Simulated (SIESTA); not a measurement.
MoPt3:

```
Pt Mo
1.0
     2.79287    0.00000    0.00000
     0.00000    4.56468    0.00000
     0.00000    0.00000    4.89781
Pt Mo
3 1
Cartesian
  0.0000 2.2823 4.1489
  1.3964 0.0000 3.2152
  1.3964 2.2823 1.6553
  0.0000 0.0000 0.7761
```

The cell comes from a database or a generator and needn't be the stable form of this composition.

```yaml
Program: SIESTA 5.4.2
Task: single point
Functional: PBEsol
Potentials_or_basis: PseudoDojo 0.4 standard (PBEsol files)
Basis: DZP (energy shift 0.003 Ry; two zetas on semicore shells)
Grid_cutoff: 800 Ry
Energy_shift: 0.003 Ry
k_mesh: 9 × 6 × 6
Occupations: fermi-dirac, width 0.05 eV
Spin: no spin polarisation
```

On this cell: pressure -8.6 GPa; largest force 0.177 eV/Å; band gap on the k mesh none (metal or under the smearing width).

The same run follows on a disturbed copy (atoms moved at random, drawn with an rms of 0.05 Å):

```
Pt Mo
1.0
     2.79287    0.00000    0.00000
     0.00000    4.56468    0.00000
     0.00000    0.00000    4.89781
Pt Mo
3 1
Direct
  0.00411 0.48463 0.85021
  0.47544 0.00711 0.65855
  0.49496 0.50524 0.33863
  0.99405 0.00360 0.16998
```

Problem. What does the disturbed cell give?

Solution. The energy (extrapolated to zero smearing) moves by +20.2 meV/atom; pressure -7.6 GPa; largest force 1.151 eV/Å; band gap on the k mesh none (metal or under the smearing width).

Forces in eV/Å, atoms in the order of the input:
```
Pt  -0.297  1.104 -0.133
Pt   0.282 -0.774  0.183
Pt   0.083  0.009  0.428
Mo  -0.069 -0.339 -0.479
```

Stress tensor (GPa, compression positive):
```
-8.00 -0.40 -0.16
-0.40 -7.24  0.50
-0.16  0.50 -7.49
```

Caveats: short orbitals over semicore shells can move pressures by several GPa; the basis of atomic orbitals isn't converged, which shifts pressures, moduli and gaps.

Cost: of two timed runs behind this (PBEsol single point; inputs of 4 atoms), the shorter needed 2.4 min of wall time and the longer 2.6 min, on one thread of Intel Xeon Platinum 8375C (Ice Lake). Launch command of the longer: `siesta < MoPt3.fdf > MoPt3.out 2>&1`. The hosts were shared with other jobs, which can slow a run.
